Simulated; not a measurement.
**Two states of NiF₂**

```yaml
crystal:
  lattice:
    - [4.61734, 4.61734, 0.00000]
    - [0.00000, 4.61734, 3.06214]
    - [4.61734, 0.00000, 3.06214]
  atoms:
    - { symbol: F, position: [0.30369, 0.00000, 0.00000] }
    - { symbol: F, position: [0.80369, 0.50000, 0.50000] }
    - { symbol: F, position: [0.25000, 0.55369, 0.94631] }
    - { symbol: F, position: [0.75000, 0.05369, 0.44631] }
    - { symbol: F, position: [0.19631, 0.50000, 0.50000] }
    - { symbol: F, position: [0.69631, 0.00000, 0.00000] }
    - { symbol: F, position: [0.25000, 0.94631, 0.55369] }
    - { symbol: F, position: [0.75000, 0.44631, 0.05369] }
    - { symbol: Ni, position: [0.00000, 0.00000, 0.00000] }
    - { symbol: Ni, position: [0.50000, 0.50000, 0.50000] }
    - { symbol: Ni, position: [0.25000, 0.25000, 0.25000] }
    - { symbol: Ni, position: [0.75000, 0.75000, 0.75000] }
```

Level: r2SCAN; 500 eV; 4×4×4 Γ-centred mesh; fermi-dirac occupations (width 0.1 eV); the program, fixed geometry.

State A: Ni9 up, Ni10 down, Ni11 up, Ni12 down (collinear spin). State B: Ni9 down, Ni10 down, Ni11 up, Ni12 up (collinear spin).

Task: Compare the two self-consistent states.

Result: State B is lower by 5.1 meV an atom at zero smearing.

| state | free energy (meV/atom) | largest moment in a small sphere (μB) | net moment (μB/cell) | gap on mesh (eV) | pressure (GPa) | largest force (eV/Å) |
| --- | --- | --- | --- | --- | --- | --- |
| A | 5.1 | 1.71 | 0.00 | 3.13 | 2.0 | 0.14 |
| B | 0.0 | 1.70 | 0.00 | 3.05 | 1.8 | 0.07 |

Origin: a database entry at a rescaled volume. Caveats: gaps of Fe, Co and Ni magnets come out low on these datasets.

Time and hardware: of two timed runs behind this (inputs of 12 atoms), the shorter took 81 s of wall time and the longer 2.7 min, on 2 threads (processor not recorded). The program was a development build.
